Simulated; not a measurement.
# LaInO3: properties at the relaxed cell

One table from this session's results is given with a row withheld; the runs are named, their logs left out.

Method: DFT PBE, scalar-relativistic, plane waves, PAW.

2 further runs of the same task are left out: 2 set aside as unsound or not needed.

### The system as given

It takes space group Pnma (No. 62, orthorhombic). Conventional cell: a = 6.008 Å, b = 8.345 Å, c = 5.770 Å, α = 90.00°, β = 90.00°, γ = 90.00°. La (site symmetry m) is surrounded by 6 O at 2.38 to 2.72 Å. Around In (site symmetry -1) lie 6 O at 2.19 to 2.22 Å. O (site symmetry m) is surrounded by 2 In at 2.22 Å and 2 La at 2.38 to 2.50 Å. Around O (site symmetry 1) lie 2 In at 2.19 to 2.20 Å and 2 La at 2.41 to 2.72 Å.

As a file:

```
La In O
1.0
     6.00845    0.00000    0.00000
     0.00000    8.34511    0.00000
     0.00000    0.00000    5.76976
La In O
4 4 12
Direct
  0.94472 0.25000 0.01708
  0.55528 0.75000 0.51708
  0.44472 0.25000 0.48292
  0.05528 0.75000 0.98292
  0.00000 0.00000 0.50000
  0.50000 0.00000 0.00000
  0.50000 0.50000 0.00000
  0.00000 0.50000 0.50000
  0.04997 0.25000 0.61902
  0.45003 0.75000 0.11902
  0.54997 0.25000 0.88098
  0.95003 0.75000 0.38098
  0.19729 0.06314 0.19509
  0.30271 0.93686 0.69509
  0.69729 0.43686 0.30491
  0.80271 0.56314 0.80491
  0.80271 0.93686 0.80491
  0.69729 0.06314 0.30491
  0.30271 0.56314 0.69509
  0.19729 0.43686 0.19509
```

This cell was relaxed beforehand with the same method: volume 14.47 Å³/atom, gap on the mesh 2.73 eV.

Set-up of the first run:

input.yaml

```yaml
crystal:
  lattice:
    - [6.008447816, 0.0, 0.0]
    - [0.0, 8.3451071841, 0.0]
    - [0.0, 0.0, 5.7697553805]
  atoms:
    - { symbol: La, position: [0.9447214787, 0.25, 0.0170806448] }
    - { symbol: La, position: [0.5552785213, 0.75, 0.5170806448] }
    - { symbol: La, position: [0.4447214787, 0.25, 0.4829193552] }
    - { symbol: La, position: [0.0552785213, 0.75, 0.9829193552] }
    - { symbol: In, position: [0.0, 0.0, 0.5] }
    - { symbol: In, position: [0.5, 0.0, 0.0] }
    - { symbol: In, position: [0.5, 0.5, 0.0] }
    - { symbol: In, position: [0.0, 0.5, 0.5] }
    - { symbol: O, position: [0.0499745509, 0.25, 0.6190216614] }
    - { symbol: O, position: [0.4500254491, 0.75, 0.1190216614] }
    - { symbol: O, position: [0.5499745509, 0.25, 0.8809783386] }
    - { symbol: O, position: [0.9500254491, 0.75, 0.3809783386] }
    - { symbol: O, position: [0.1972859464, 0.0631408275, 0.1950863185] }
    - { symbol: O, position: [0.3027140536, 0.9368591725, 0.6950863185] }
    - { symbol: O, position: [0.6972859464, 0.4368591725, 0.3049136815] }
    - { symbol: O, position: [0.8027140536, 0.5631408275, 0.8049136815] }
    - { symbol: O, position: [0.8027140536, 0.9368591725, 0.8049136815] }
    - { symbol: O, position: [0.6972859464, 0.0631408275, 0.3049136815] }
    - { symbol: O, position: [0.3027140536, 0.5631408275, 0.6950863185] }
    - { symbol: O, position: [0.1972859464, 0.4368591725, 0.1950863185] }
basis:
  ecutwfc: 420
kpoints:
  mp_grid: { grid: [4, 4, 4] }
hamiltonian:
  xc: pbesol
scf:
  occupations: { method: gaussian, width: 0.02 }
output:
  forces: true
  stress: true
  eigenvalues: true
relax:
  adjacent_minimum: "off"
  f_tol: 0.005
  max_steps: 50
  cell: { stress_tol: 0.05 }
```

Started as:

```bash
> dft run input.yaml --threads 8 --pin off --max-ram 22528MiB --backend cpu --events-out ev --progress --plain --runs-dir out
```

Among the steps run: Relaxing with PBEsol; The cell under PBE+D3(BJ); The cell under LDA; Relaxing with r2SCAN.

One table of the session follows, with a row left open; its other results are not shown here.

It belongs to the step «One structure, several functionals». 

```
functional  a (Å)  b (Å)  c (Å)  volume (Å³/atom)  gap on the mesh (eV)
       PBE  6.008  8.345  5.770             14.47                  2.73
    PBEsol  5.943  8.217  5.701             13.92                  2.88
PBE+D3(BJ)  5.977  8.274  5.736             14.18                  2.86
       LDA      ?      ?      ?                 ?                     ?
    r2SCAN  5.950  8.250  5.735             14.08                  3.50
```

Q: Estimate the row for LDA from the others.

As computed: a (Å): 5.895; b (Å): 8.126; c (Å): 5.652; volume (Å³/atom): 13.54; gap on the mesh (eV): 3.02. In the column «a (Å)» it is the lowest.

Wall times with 20 atoms in the input, where recorded: PBE cell relaxation, 33 s; PBEsol cell relaxation, 46 s; PBE+D3(BJ) cell relaxation, 47 s; LDA cell relaxation, 47 s; r2SCAN cell relaxation, 62 s. They ran on 8 threads of Intel Xeon 6975P-C (Granite Rapids). Each time covers all that its run computed. The hosts were shared with other jobs. The program was a development build.
